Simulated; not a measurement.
# Cu3N: substituted relatives

Aim: put other elements on the sites of Cu3N (Cu → Na), relax each crystal within the symmetry of the start, and see how size, gap and stability follow.

Computed with an electronic-structure code (DFT PBE, scalar-relativistic, plane waves, PAW, unless a step's input says otherwise).

4 further runs of the same task are left out: 4 set aside as unsound or not needed.

### 1 The structure to begin with

Symmetry: Pm-3m, No. 221, cubic system. The conventional cell has a = 3.827 Å, b = 3.827 Å, c = 3.827 Å, α = 90.00°, β = 90.00°, γ = 90.00°. Cu (site symmetry 4/mmm) has 2 N at 1.91 Å as nearest neighbours. Around N (site symmetry m-3m) lie 6 Cu at 1.91 Å.

As a file:

```
CELL_PARAMETERS angstrom
3.82701 0.00000 0.00000
0.00000 3.82701 0.00000
0.00000 0.00000 3.82701
ATOMIC_POSITIONS crystal
Cu 0.50000 0.00000 0.00000
Cu 0.00000 0.50000 0.00000
Cu 0.00000 0.00000 0.50000
N 0.00000 0.00000 0.00000
```

It is the result of an earlier relaxation at this level (volume 14.01 Å³/atom; gap on the mesh: 0.22 eV).

### 2 Seeking the band edges

Input file input.yaml:

```yaml
crystal:
  lattice:
    - [3.827008422, 0.0, 0.0]
    - [0.0, 3.827008422, 0.0]
    - [0.0, 0.0, 3.827008422]
  atoms:
    - { symbol: Cu, position: [0.5, 0.0, 0.0] }
    - { symbol: Cu, position: [0.0, 0.5, 0.0] }
    - { symbol: Cu, position: [0.0, 0.0, 0.5] }
    - { symbol: "N", position: [0.0, 0.0, 0.0] }
basis:
  ecutwfc: 420
kpoints:
  mp_grid: { grid: [10, 10, 10] }
  band_path: { path: [VBM, CBM], npoints: 2 }
hamiltonian:
  xc: pbe
scf:
  occupations: { method: gaussian, width: 0.01 }
output:
  forces: true
  stress: true
  eigenvalues: true
checkpoint:
  read: start.run
  write: ck
  compress: false
  write_wavefunctions: false
  write_every: 100000
```

Command:

```
> dft run input.yaml --threads 1 --pin off --max-ram 2560MiB --backend cpu --events-out ev --progress --plain --runs-dir out
```

Standard output, cut to the lines that bear on the results:

```text
[...]
SCF converged after 2 iterations
Free energy (F): -20258.334817 eV
[...]
E sigma→0 (E₀):  -20258.334817 eV
Fermi energy:    11.114163 eV
[...]
--- Forces (eV/Å), atoms counted from 1 ---
  atom   1  Cu     0.00000000     0.00000000     0.00000000
  atom   2  Cu     0.00000000    -0.00000000     0.00000000
  atom   3  Cu     0.00000000    -0.00000000     0.00000000
  atom   4  N      0.00000000    -0.00000000    -0.00000000
[...]
--- Stress (GPa, compression-positive) ---
        0.027642       0.000000       0.000000
        0.000000       0.027642       0.000000
        0.000000       0.000000       0.027642
  P = ⅓ Tr σ = 0.0276 GPa (0.276 kbar)
--- Band table (eV; the first three rows and the last of 56) ---
[...]
```

Run time: 5.9 s. Hardware: 1 thread of Intel Xeon 6975P-C (Granite Rapids), shared host; peak memory 0.43 GiB.

start.run is the saved state of the run that this one goes on from.

The edges found: valence top at (0.500, 0.500, 0.500), conduction bottom at (0.000, 0.500, 0.500), gap 0.222 eV.

### 3 The substitution Cu → Na

Na3N starts from the relaxed positions of Cu3N, with all lengths scaled by 1.141, a guess from tabulated radii.

### 4 A first look at the start (Na3N)

Input file input.yaml:

```yaml
crystal:
  lattice:
    - [4.36851534, 0.0, 0.0]
    - [0.0, 4.36851534, 0.0]
    - [0.0, 0.0, 4.36851534]
  atoms:
    - { symbol: Na, position: [0.5, 0.0, 0.0] }
    - { symbol: Na, position: [0.0, 0.5, 0.0] }
    - { symbol: Na, position: [0.0, 0.0, 0.5] }
    - { symbol: "N", position: [0.0, 0.0, 0.0] }
basis:
  ecutwfc: 420
kpoints:
  mp_grid: { grid: [4, 4, 4] }
hamiltonian:
  xc: pbe
scf:
  occupations: { method: gaussian, width: 0.1 }
output:
  forces: true
  stress: true
  eigenvalues: true
```

Command:

```
> dft run input.yaml --threads 1 --pin off --max-ram 2560MiB --backend cpu --events-out ev --progress --plain --runs-dir out
```

Standard output, cut to the lines that bear on the results:

```text
Warning: RAYON_NUM_THREADS=1 ignored (pool sized by the plan → 1); use --threads N
[...]
Pseudopotentials: kind: paw
Pseudopotential: Na, paw, valence charge 9, recommended cutoff 420 eV (normal), Na.paw
Pseudopotential: N, paw, valence charge 5, recommended cutoff 420 eV (normal), N.paw
Functional definition: PBE
[...]
Crystal: 4 atoms, lattice volume = 83.368 Å³
[...]
--- Stress (GPa, compression-positive) ---
        8.927495       0.000000       0.000000
        0.000000       8.927495       0.000000
        0.000000       0.000000       8.927495
  P = ⅓ Tr σ = 8.9275 GPa (89.275 kbar)
--- Band table (eV; the first three rows and the last of 10) ---
  k-point 0: bands = ["-48.0485", "-48.0219", "-48.0219", "-20.0930", "-20.0930", "-20.0930", "-20.0347", "-20.0347", "-20.0347", "-19.8124", "-19.8124", "-19.8124", "-8.5655", "1.9311", "2.6579", "2.6579", "2.6579", "8.5721", "8.5721", "10.0270"]
[...]
```

Wall time 0.64 s (1 thread of Intel Xeon 6975P-C (Granite Rapids), shared host); peak memory 0.34 GiB.

From the probe: pressure 8.9 GPa, largest force 0.00 eV/Å, gap on this mesh none (metal). With stress or forces this large, a rough relaxation on a coarse mesh goes ahead of the careful one.

(Continued in part 2 of 3.)
